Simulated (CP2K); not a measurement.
## MgS: changing the dispersion correction

The cell as given:

Symmetry: Fm-3m, No. 225, cubic system. The conventional cell has a = 5.203 Å, b = 5.203 Å, c = 5.203 Å, α = 90.00°, β = 90.00°, γ = 90.00°. S (site symmetry m-3m) is surrounded by 6 Mg at 2.60 Å. Around Mg (site symmetry m-3m) lie 6 S at 2.60 Å.

Kept alike: task relaxation of cell and atoms; functional PBE; k mesh 7 × 7 × 7; occupations fermi-dirac, width 0.05 eV; no spin polarisation. Program: CP2K, POTENTIAL_UZH S GTH-PBE-q6, Mg GTH-PBE-q10; DZVP-MOLOPT-PBE-GTH basis. The mesh is that of the run's cell of 2 atoms. No spin-orbit coupling.

| dispersion correction | volume (Å³/atom) |
| --- | --- |
| D2 | 17.899 |
| D3(zero) | 17.968 |
| D3(BJ) | 17.562 |
| D4 | 17.724 |
| none | 18.330 |

The relaxations keep at least the cell's symmetry (Fm-3m). Relaxations stop with a little pressure left, so the last digits of a volume or edge aren't settled.

The volume runs from 17.562 (D3(BJ)) to 18.330 Å³/atom (none). Against no correction: D2 -2.4 %; D3(zero) -2.0 %; D3(BJ) -4.2 %; D4 -3.3 %. Dispersion terms mostly attract and so lower the volume; the schemes' coefficients and damping set how far.

Every dispersion correction contracts MgS, but the change is modest because the rocksalt crystal is held together mainly by electrostatic attraction between Mg and S ions, balanced by Pauli repulsion. Mg²⁺ is small and hard, so the physical dispersion should come largely from the diffuse, polarisable sulfide ions, whose mutual attraction adds to the Madelung binding. D3(BJ) contracts the cell more than D3(zero), probably because its damping leaves more attraction at short ionic separations.

The measured lattice edge of rocksalt MgS is close to the 5.203 Å of the starting cell. Against that, the uncorrected volume of 18.330 Å³/atom is too large, in keeping with PBE's usual underbinding of ionic solids, while D3(BJ) comes closest. This agreement doesn't establish that D3(BJ) describes dispersion in MgS best, since a pairwise attraction can also offset errors in the semilocal description of the ionic bond and its short-range repulsion.

Wall times with 2 atoms in the input: PBE+D3(BJ) cell relaxation, 46 s; PBE+D4 cell relaxation, 57 s; PBE+D3 cell relaxation, 66 s; PBE+D2 cell relaxation, 67 s; PBE cell relaxation, 72 s. They ran on one thread of Arm Neoverse V1. Launch command: `OMP_NUM_THREADS=1 cp2k.psmp -i mgs_vcrelax.inp -o mgs_vcrelax.out`. The times give a sense of scale, and aren't a controlled comparison. The hosts were shared with other jobs, which can slow a run.
